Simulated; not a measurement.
## Sn$_{2}$Pt: pressure against volume

Sn$_{2}$Pt, Fm-3m, a = 6.455 Å. The structure is a COD entry; whether it is the stable form wasn't checked. The program: PBEsol, PAW, 420 eV, Γ-centred 12×12×12 mesh on 3 atoms, Gaussian smearing 0.10 eV; no spin polarisation. Symmetry fixes shape and atoms, so the cell is only scaled; pressure is positive in compression.

```
V (Å³/atom) P (GPa)
     19.725    18.88
     20.398    12.78
     21.070     7.73
     21.743     3.52
     22.415     0.00
     23.088        ?
     23.760    -5.36
     24.657    -7.93
```

Problem. Take V0 = 22.415 Å³/atom, fit the third-order Birch–Murnaghan form to the other rows, and predict the missing pressure.

Solution. With the Eulerian strain f = ½[(V0/V)^(2/3) − 1] and y = P/[3f(1 + 2f)^(5/2)], the form is the line y = B0 + 1.5 B0 (B0′ − 4) f. Rows (f, y): 0.04448, 114.3; 0.03244, 112.2; 0.02106, 110.4; 0.01025, 108.8; -0.01905, 103.4; -0.03079, 100.6. Means f = 0.009732, y = 108.28; Σ(Δf)² = 0.004322, ΣΔfΔy = 0.7741; the slope is their ratio. y = 106.5 + 179.1 f GPa, so B0 = 106.5 GPa and B0′ = 4 + 2 × (179.1)/(3 × 106.5) = 5.12. At V = 23.088, f = -0.00976, y = 104.75 and P = -2.92 GPa. The run gave -2.95 GPa, so the fit is 0.03 GPa too high, within twice the rms miss on the fitted rows (0.02 GPa).

Spin–orbit coupling is left out, which can shift energies with elements as heavy as these.

Wall-clock times with 3 atoms in the input, where recorded: PBEsol single point (7 runs), 7.1 to 9.5 s each; PBEsol cell relaxation, 36 s. They ran on one thread of Arm Neoverse V1. The times give a sense of scale, and aren't a controlled comparison. The hosts were shared, so the times are rough. The program was a development build.
